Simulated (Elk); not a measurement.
# SnSb: energy less reference against radius times cutoff

All results are calculated (Elk 11.2.3 patched). All-electron APW+lo DFT of a crystal at fixed atoms; convergence with one numerical setting: free energy less that at the reference value of the setting, and other results at the setting.

Structure of every row (space group Fm-3m, No. 225):
```
CELL_PARAMETERS angstrom
0.00000 3.06500 3.06500
3.06500 0.00000 3.06500
3.06500 3.06500 0.00000
ATOMIC_POSITIONS crystal
Sn 0.00000 0.00000 0.00000
Sb 0.50000 0.50000 0.50000
```

Settings of every row: method all-electron APW+lo; functional PBE; relativity scalar; k mesh 8x8x8; filling fermi-dirac; smearing width 0.0816 eV; density cutoff 16 1/bohr; wave l max 10; potential l max 7; inner l max 3; radial mesh scale 2; empty states per atom 8; radial step 4; loop limit 120; potential tolerance 1e-06 hartree; point nuclei yes; added local orbitals none; energy tolerance 1e-05 hartree; reference radius times cutoff 7.

Atom:
```csv
element,start moment (sign of the seed field),sphere radius (Å)
Sn,0,1.3759
Sb,0,1.3759
```

Limits: convergence sweep; no spin-orbit coupling on heavy atoms.

```csv
row,radius times cutoff,energy less reference (meV/atom)
1,4,4987
2,4.5,3200
3,5.5,?
4,6,548
5,7,0
```

Question: what energy less reference should row 3 give?

Worked fit of energy less reference. Measure energy less reference from the row at the highest cutoff, 0 meV/atom, and take the logarithm of what remains: 4 → 8.51, 4.5 → 8.07, 6 → 6.31. A straight line through these is ln|rest| = 13.048 − 1.121 × cutoff, so the rest falls by a factor of e every 0.892 ; from 3 rows that is a rough guide, not a law, and the row at the highest cutoff isn't the limit itself. At 5.5  the line gives ln|rest| = 6.883, a rest of 975 meV/atom, and so 0 + 975 = 975 meV/atom.

The calculation gave 1089 meV/atom. The fit lies 114 meV/atom (10 % of the value, 2.3 % of the column's range) below it; its largest miss of a shown row is 253 meV/atom.

Timing: 5 timed runs behind this (inputs of 2 atoms) took 16 to 31 s of wall time each (median 27 s), on one thread of Arm Neoverse N1 (where recorded). Some hosts were shared with other jobs.
